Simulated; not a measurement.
A surface is cut from this relaxed crystal of AlGaN₂:

```
Al Ga N
1.0
     3.17222    0.00000    0.00000
    -1.58611    2.74722    0.00000
     0.00000    0.00000    5.14278
Al Ga N
1 1 2
Direct
  0.00000 0.00000 0.99930
  0.66667 0.33333 0.49727
  0.66667 0.33333 0.11166
  0.00000 0.00000 0.62817
```

Miller indices refer to the conventional cell of P3m1 (No. 156), a = 3.172 Å, b = 3.172 Å, c = 5.143 Å, α = 90.00°, β = 90.00°, γ = 120.00°. The bulk's gap is 2.69 eV.

The (001) slab of 12 planes, 13.5 Å thick with 15 Å of vacuum as cut; outer planes N (top) and Al (bottom).

Level of theory: DFT PBE, scalar-relativistic, plane waves, PAW. Cutoff 420 eV; k points 9×9×1 on the computed 12-atom cell (Γ-centred); Gaussian smearing, width 0.05 eV; no spin polarisation. The cell repeats along c with a dipole correction in the vacuum.

This cut of an insulator is polar or leaves open shells, so the slab is metallic here; real surfaces compensate by reconstruction or adsorbates.

Results for the relaxed slab:

```
Surface energy (mean of both faces)   : 3.28 J/m²
Gap of the slab on the mesh           : none (metal or semimetal)
Work function                         : 6.28 eV (top), 3.89 eV (bottom)
Dipole of the slab along +c, per cell : -0.12 e·Å
```

Relaxation lowers the energy by 0.357 J/m² a face; the largest move is 0.313 Å.

| plane (bottom to top) | atoms | spacing to next, bulk (Å) | relaxed (Å) | change (%) |
| --- | --- | --- | --- | --- |
| 1 | Al | 0.578 | 0.478 | -17.3 |
| 2 | N | 1.983 | 2.105 | +6.1 |
| 3 | Ga | 0.673 | 0.584 | -13.3 |
| 4 | N | 1.909 | 1.980 | +3.8 |
| 5 | Al | 0.578 | 0.479 | -17.1 |
| 6 | N | 1.983 | 2.068 | +4.3 |
| 7 | Ga | 0.673 | 0.578 | -14.2 |
| 8 | N | 1.909 | 1.991 | +4.3 |
| 9 | Al | 0.578 | 0.412 | -28.8 |
| 10 | N | 1.983 | 2.128 | +7.3 |
| 11 | Ga | 0.673 | 0.320 | -52.5 |
| 12 | N |  |  |  |

Spin polarisation was left out, and a magnetic state may lie lower.

Wall times, where recorded: PBE single point (12 atoms), 34 s on one thread of Arm Neoverse V1; PBE cell relaxation (4 atoms), 36 s on one thread of Intel Xeon Platinum 8375C (Ice Lake); PBE relaxation (12 atoms), 3.5 min on one thread of Arm Neoverse V1. Launch command: `dft run input.yaml --threads 1 --pin off --max-ram 2560MiB --backend cpu --events-out ev --progress --plain --runs-dir out`. The times give a sense of scale, and aren't a controlled comparison. The hosts were shared with other jobs. The program was a development build.
